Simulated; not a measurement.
**KI: a single-point run**

Wanted: a converged single-point run for KI, and a check of what comes out. The structure is shown as the input types it.

Method: density functional or hybrid calculation with the settings of its input, plane waves (as first typed).

1 further run of the same task is left out (it didn't finish). Runs told in other sessions of the task aren't counted.

### Step 1. The structure to begin with

The structure is cubic, space group Pm-3m (No. 221). The conventional cell has a = 4.291 Å, b = 4.291 Å, c = 4.291 Å, α = 90.00°, β = 90.00°, γ = 90.00°. K (site symmetry m-3m) has 8 I at 3.72 Å in its first shell of neighbours. I (site symmetry m-3m) has 8 K at 3.72 Å in its first shell of neighbours.

Structure file:

```cif
data_structure
_symmetry_space_group_name_H-M 'P 1'
_symmetry_Int_Tables_number 1
_cell_length_a 4.2911
_cell_length_b 4.2911
_cell_length_c 4.2911
_cell_angle_alpha 90.000
_cell_angle_beta 90.000
_cell_angle_gamma 90.000
_cell_volume 79.01
loop_
_atom_site_label
_atom_site_type_symbol
_atom_site_fract_x
_atom_site_fract_y
_atom_site_fract_z
_atom_site_occupancy
K1 K 0.00000 0.00000 0.00000 1
I1 I 0.50000 0.50000 0.50000 1
```

### Step 2. The calculation

input.yaml

```yaml
crystal:
  lattice:
    - [4.2910851346, 0.0, 0.0]
    - [0.0, 4.2910851346, 0.0]
    - [0.0, 0.0, 4.2910851346]
  atoms:
    - { symbol: K, position: [0.0, 0.0, 0.0] }
    - { symbol: I, position: [0.5, 0.5, 0.5] }
kpoints:
  mp_grid: { grid: [4, 4, 4] }
hamiltonian:
  xc: r2scan
scf:
  occupations: { method: fixed }
  n_extra_bands: 4
  max_iter: 59
output:
  forces: true
  stress: true
  eigenvalues: true
basis:
  ecutwfc: 40
```

Run with:

```bash
dft run input.yaml --threads 4 --pin off --max-ram 4608MiB --backend cpu --events-out ev --progress --plain --runs-dir out
```

Q: Will this input give a usable result? If not, why, and what should change?

The program finished normally, with warnings (band overlap at count, cutoff below recommended, metallic iterate). It gives a pressure of -87 GPa, which is large.

The suspect setting: basis.ecutwfc is 40. With so few plane waves the basis is incomplete by a wide margin. The potentials' recommended cutoff is 500 eV.

To check: delete basis.ecutwfc (the default then holds).

Timing: of two timed runs behind this (inputs of 2 atoms), the shorter needed 0.52 s of wall time and the longer 1.6 s, on 4 threads of Arm Neoverse N1. Among them: r2SCAN single point, 1.6 s. The hosts were shared, so the times are rough. The program was a development build.
